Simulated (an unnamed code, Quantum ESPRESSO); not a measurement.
**BP (F-43m): third-order response**

Wanted: vibrational spectra of BP (F-43m) from linear and non-linear response.

Method: DFT LDA, scalar-relativistic, plane waves, PseudoDojo norm-conserving pseudopotentials, in Quantum ESPRESSO 8.0 development, patched.

Experimental background.

For BP, zinc blende (metal-flux-grown single crystal, 100 K), “Thermal expansion coefficients of high thermal conducting BAs and BP materials” (2019, arxiv:1906.04101) gives, by single-crystal XRD (Mo K-alpha): lattice constant a (cubic a at 100 K) 4.5383 ± 0.0008 Å.

For BP, zinc blende (synthetic BP; powder or crystal not specified, 300 K), “Boron phosphide under pressure: in situ study by Raman scattering and X-ray diffraction” (2015, arxiv:1505.05714) gives, by Raman scattering, 514.5 nm, backscattering: Raman mode (TO at Gamma (T2), ambient spectrum) 794 cm⁻¹ [very weak band; the pressure fit in the same paper quotes about 797 cm-1].

### Step 1. The starting structure

The structure is cubic, space group F-43m (No. 216). The conventional cell has a = 4.538 Å, b = 4.538 Å, c = 4.538 Å, α = 90.00°, β = 90.00°, γ = 90.00°. Nearest to B lie 4 P at 1.97 Å. Nearest to P lie 4 B at 1.97 Å. Farther neighbours are not listed.

### Step 2. A probe with smearing

Before anything dear is run, a loose run with smearing shows whether this is a metal and how far the cell is from rest.

probe.in

```
&control
   calculation = 'scf'
   prefix = 'x'
   outdir = './tmp'
   pseudo_dir = './pseudo'
   tprnfor = .true.
   tstress = .true.
   verbosity = 'high'
/
&system
   ibrav = 2
   celldm(1) = 8.57557715
   nat = 2
   ntyp = 2
   ecutwfc = 76.0
   occupations = 'smearing'
   smearing = 'gaussian'
   degauss = 0.01
/
&electrons
   conv_thr = 1.0d-07
   mixing_beta = 0.7
   electron_maxstep = 100
/
ATOMIC_SPECIES
 B      10.8100  B.upf
 P      30.9738  P.upf
ATOMIC_POSITIONS crystal
 B      0.000000000   0.000000000   0.000000000
 P      0.250000000   0.250000000   0.250000000
K_POINTS automatic
 6 6 6 0 0 0
```

Started as:

```console
> OMP_NUM_THREADS=1 mpirun -n 2 pw.x -nk 2 -in probe.in > probe.out
```

The log of the run:

```text
[banners, grids, parts of the stress and lines that vanish by symmetry left out]
Program PWSCF v.8.0dev
     bravais-lattice index     =            2
     lattice parameter (alat)  =       8.5756  a.u.
[...]
kinetic-energy cutoff     =      76.0000  Ry
     charge density cutoff     =     304.0000  Ry
     scf convergence threshold =      1.0E-07
[...]
Exchange-correlation= SLA-PW-NOGX-NOGC
                           (   1   4   0   0   0   0   0)
[...]
24 Sym. Ops. (no inversion) found
[...]
(     0          1          0      )
                  (     0          0          1      )
[...]
(  0.0000000  1.0000000  0.0000000 )
                  (  0.0000000  0.0000000  1.0000000 )
[...]
(     1          0         -1      )
                  (     0          0         -1      )
[...]
(  0.0000000  1.0000000  0.0000000 )
[...]
(    -1          0          1      )
                  (    -1          0          0      )
[...]
(  0.0000000  0.0000000  1.0000000 )
                  (  0.0000000 -1.0000000  0.0000000 )
[...]
number of k points=    16  Gaussian smearing, width (Ry)=  0.0100
[...]
End of self-consistent calculation
[...]
the Fermi energy is     9.6465 ev
!    total energy              =     -19.88979683 Ry
[...]
convergence has been achieved in   6 iterations
[...]
atom    1 type  1   force =     0.00000000    0.00000000    0.00000000
     atom    2 type  2   force =    -0.00000000   -0.00000000   -0.00000000
[...]
Total force =     0.000000     Total SCF correction =     0.000000
[...]
total   stress  (Ry/bohr**3)                   (kbar)     P=      -54.65
[...]
XML data file, charge density, pseudopotentials, collected wavefunctions

   JOB DONE.
```

It took 2.5 s on 2 MPI ranks of Intel Xeon Platinum 8488C (Sapphire Rapids), shared host; 4.5 s of CPU time.

Numbers from this step:

```
volume per atom   : 11.68 Å³
pressure          : -5.465 GPa
gap on the k-mesh : 1.315 eV
```

A gap of 1.3 eV opens on this mesh, so the crystal is taken as an insulator; the start stands at -5.5 GPa.

### Step 3. Relaxing the cell and atoms

The relaxation runs at a cutoff a fifth above that of the response, since stress converges more slowly with the basis than frequencies do. Forces and stress are brought to rest with tight thresholds.

relax.in

```
&control
   calculation = 'vc-relax'
   prefix = 'x'
   outdir = './tmp'
   pseudo_dir = './pseudo'
   tprnfor = .true.
   tstress = .true.
   forc_conv_thr = 2.0d-05
   etot_conv_thr = 1.0d-07
   nstep = 40
/
&system
   ibrav = 2
   celldm(1) = 8.57557715
   nat = 2
   ntyp = 2
   ecutwfc = 91
   occupations = 'fixed'
   nbnd = 6
/
&electrons
   conv_thr = 1.0d-11
   mixing_beta = 0.7
   electron_maxstep = 100
/
&ions
/
&cell
   press_conv_thr = 0.2
/
ATOMIC_SPECIES
 B      10.8100  B.upf
 P      30.9738  P.upf
ATOMIC_POSITIONS crystal
 B      0.000000000   0.000000000   0.000000000
 P      0.250000000   0.250000000   0.250000000
K_POINTS automatic
 8 8 8 0 0 0
```

Started as:

```console
> OMP_NUM_THREADS=1 mpirun -n 2 pw.x -nk 2 -in relax.in > relax.out
```

The log of the run:

```text
[banners, grids, parts of the stress and lines that vanish by symmetry left out]
[banner, memory and clock lines left out]
Program PWSCF v.8.0dev

[...]
kinetic-energy cutoff     =      91.0000  Ry
     charge density cutoff     =     364.0000  Ry
     scf convergence threshold =      1.0E-11
[...]
energy convergence thresh.=      1.0E-07
     force convergence thresh. =      2.0E-05
     press convergence thresh. =      2.0E-01
     Exchange-correlation= SLA-PW-NOGX-NOGC
                           (   1   4   0   0   0   0   0)
[...]
24 Sym. Ops. (no inversion) found
[...]
number of k points=    29
[...]
c_bands: 1 eigenvalues not converged on the other pools
[...]
End of self-consistent calculation
[...]
highest occupied, lowest unoccupied level (ev):     9.0229   10.2527
!    total energy              =     -19.89097727 Ry
[...]
convergence has been achieved in  10 iterations
[...]
atom    1 type  1   force =     0.00000000    0.00000000    0.00000000
     atom    2 type  2   force =     0.00000000    0.00000000    0.00000000
     Total force =     0.000000     Total SCF correction =     0.000000
[...]
total   stress  (Ry/bohr**3)                   (kbar)     P=      -55.37
[...]
number of bfgs steps    =   0
[...]
CELL_PARAMETERS (alat=  8.57557715)
[...]
ATOMIC_POSITIONS (crystal)
B               -0.0000000000        0.0000000000        0.0000000000
P                0.2500000000        0.2500000000        0.2500000000
[...]
New effective cutoffs (rho, wfc):  369.82   92.73
[...]
End of self-consistent calculation
[...]
highest occupied, lowest unoccupied level (ev):     9.4089   10.6106
!    total energy              =     -19.89196255 Ry
[...]
convergence has been achieved in   7 iterations
[...]
atom    1 type  1   force =    -0.00000000    0.00000000   -0.00000000
     atom    2 type  2   force =     0.00000000    0.00000000    0.00000000
     Total force =     0.000000     Total SCF correction =     0.000000
[...]
total   stress  (Ry/bohr**3)                   (kbar)     P=       -9.32
[...]
number of bfgs steps    =   1
[...]
CELL_PARAMETERS (alat=  8.57557715)
[...]
ATOMIC_POSITIONS (crystal)
B               -0.0000000000       -0.0000000000        0.0000000000
P                0.2500000000        0.2500000000        0.2500000000
[...]
New effective cutoffs (rho, wfc):  371.22   93.08
[...]
End of self-consistent calculation
[...]
highest occupied, lowest unoccupied level (ev):     9.4865   10.6826
!    total energy              =     -19.89198868 Ry
[...]
convergence has been achieved in   9 iterations
[...]
atom    1 type  1   force =     0.00000000   -0.00000000    0.00000000
     atom    2 type  2   force =     0.00000000    0.00000000   -0.00000000
     Total force =     0.000000     Total SCF correction =     0.000000
[...]
total   stress  (Ry/bohr**3)                   (kbar)     P=        0.45
[...]
number of bfgs steps    =   2
[...]
CELL_PARAMETERS (alat=  8.57557715)
[...]
ATOMIC_POSITIONS (crystal)
B                0.0000000000        0.0000000000       -0.0000000000
P                0.2500000000        0.2500000000        0.2500000000
[...]
New effective cutoffs (rho, wfc):  371.15   93.06
[...]
End of self-consistent calculation
[...]
highest occupied, lowest unoccupied level (ev):     9.4830   10.6793
!    total energy              =     -19.89198874 Ry
[...]
convergence has been achieved in   6 iterations
[...]
atom    1 type  1   force =     0.00000000   -0.00000000    0.00000000
     atom    2 type  2   force =     0.00000000    0.00000000   -0.00000000
     Total force =     0.000000     Total SCF correction =     0.000000
[...]
total   stress  (Ry/bohr**3)                   (kbar)     P=       -0.00
[...]
bfgs converged in   4 scf cycles and   3 bfgs steps
[...]
End of BFGS Geometry Optimization
     Final enthalpy           =     -19.8919887407 Ry
     File ./tmp/x.bfgs deleted, as requested
[...]
CELL_PARAMETERS (alat=  8.57557715)
[...]
ATOMIC_POSITIONS (crystal)
B                0.0000000000        0.0000000000       -0.0000000000
P                0.2500000000        0.2500000000        0.2500000000
[...]
Final scf calculation at the relaxed structure.
[...]
kinetic-energy cutoff     =      91.0000  Ry
     charge density cutoff     =     364.0000  Ry
     scf convergence threshold =      1.0E-13
[...]
press convergence thresh. =      2.0E-01
     Exchange-correlation= SLA-PW-NOGX-NOGC
                           (   1   4   0   0   0   0   0)
[...]
24 Sym. Ops. (no inversion) found
[...]
number of k points=    29
[...]
c_bands: 1 eigenvalues not converged on the other pools
[...]
End of self-consistent calculation
[...]
highest occupied, lowest unoccupied level (ev):     9.4830   10.6793
!    total energy              =     -19.89198659 Ry
[...]
convergence has been achieved in  10 iterations
[...]
atom    1 type  1   force =     0.00000000    0.00000000   -0.00000000
     atom    2 type  2   force =     0.00000000   -0.00000000    0.00000000
     Total force =     0.000000     Total SCF correction =     0.000000
[...]
total   stress  (Ry/bohr**3)                   (kbar)     P=       -0.01
[...]
XML data file, charge density, pseudopotentials, collected wavefunctions
```

The job ended after 16 s (2 MPI ranks).

Step by step:

```tsv
step	energy less that of the first step (eV)	largest force (eV/Å)	pressure (GPa)	volume (Å³)
1	0.0000	0.0000	-5.54	23.36
2	-0.0134	0.0000	-0.93	22.71
3	-0.0138	0.0000	0.04	22.58
4	-0.0138	0.0000	0.00	22.59
5	-0.0137	0.0000	0.00	22.59
```

```tsv
conventional cell, symmetrised	before	after	change
a (Å)	4.538	4.487	-1.1 %
b (Å)	4.538	4.487	-1.1 %
c (Å)	4.538	4.487	-1.1 %
volume (Å³/atom)	11.68	11.29	-3.3 %
```

The relaxed structure:

```
CELL_PARAMETERS angstrom
-2.24362 0.00000 2.24362
0.00000 2.24362 2.24362
-2.24362 2.24362 0.00000
ATOMIC_POSITIONS crystal
B 0.00000 0.00000 0.00000
P 0.25000 0.25000 0.25000
```

The last row of the table of steps is pw.x's closing run on a basis chosen anew for the final cell, so its energy can jump.

Numbers from this step:

| Property | Result |
| --- | --- |
| volume per atom | 11.29 Å³ |
| pressure | -0.001 GPa |
| gap on the k-mesh | 1.196 eV |

The volume changes by -3.3 % from the cell with which this run began.

### Step 4. Self-consistent run for the response

Perturbation theory inherits every error of the wavefunctions, so the threshold is set near the limit of the arithmetic. With a gap, occupations are fixed, which also allows the response to an electric field.

scf.in

```
&control
   calculation = 'scf'
   prefix = 'x'
   outdir = './tmp'
   pseudo_dir = './pseudo'
   tprnfor = .true.
   tstress = .true.
/
&system
   ibrav = 2
   celldm(1) = 8.4796452
   nat = 2
   ntyp = 2
   ecutwfc = 76.0
   occupations = 'fixed'
   nbnd = 6
/
&electrons
   conv_thr = 1.0d-12
   mixing_beta = 0.7
   electron_maxstep = 100
/
ATOMIC_SPECIES
 B      10.8100  B.upf
 P      30.9738  P.upf
ATOMIC_POSITIONS crystal
 B      0.000000000   0.000000000   0.000000000
 P      0.250000000   0.250000000   0.250000000
K_POINTS automatic
 8 8 8 0 0 0
```

Started as:

```console
> OMP_NUM_THREADS=1 mpirun -n 2 pw.x -nk 2 -in scf.in > scf.out
```

The log of the run:

```text
[banners, grids, parts of the stress and lines that vanish by symmetry left out]
[banner, memory and clock lines left out]
Program PWSCF v.8.0dev

[...]
kinetic-energy cutoff     =      76.0000  Ry
     charge density cutoff     =     304.0000  Ry
     scf convergence threshold =      1.0E-12
[...]
Exchange-correlation= SLA-PW-NOGX-NOGC
                           (   1   4   0   0   0   0   0)
[...]
24 Sym. Ops. (no inversion) found
[...]
number of k points=    29
[...]
c_bands: 2 eigenvalues not converged on the other pools
[...]
End of self-consistent calculation
[...]
highest occupied, lowest unoccupied level (ev):     9.4832   10.6794
!    total energy              =     -19.89193133 Ry
[...]
convergence has been achieved in  10 iterations
[...]
atom    1 type  1   force =    -0.00000000   -0.00000000   -0.00000000
     atom    2 type  2   force =     0.00000000    0.00000000    0.00000000
     Total force =     0.000000     Total SCF correction =     0.000000
[...]
total   stress  (Ry/bohr**3)                   (kbar)     P=       -0.43
[...]
XML data file, charge density, pseudopotentials, collected wavefunctions
```

Wall time 4 s (2 MPI ranks); 7.5 s of CPU time.

Read from the output:

```
pressure : -0.04300 GPa
```

The cell stands at -0.043 GPa, close enough for phonons.

[end of part 1 of 3]

[Host names and launcher messages were left out of these logs when they were recorded.]

[Logs are printed without paths, hosts, clocks, repeated set-up lines and the standing remarks that a program may print on its own settings, such as how far it seeks lower states.]

[Hosts, paths, dates, database ids (printed as entryN), source tags and the programs' standing remarks are cut or masked in the printed files.]
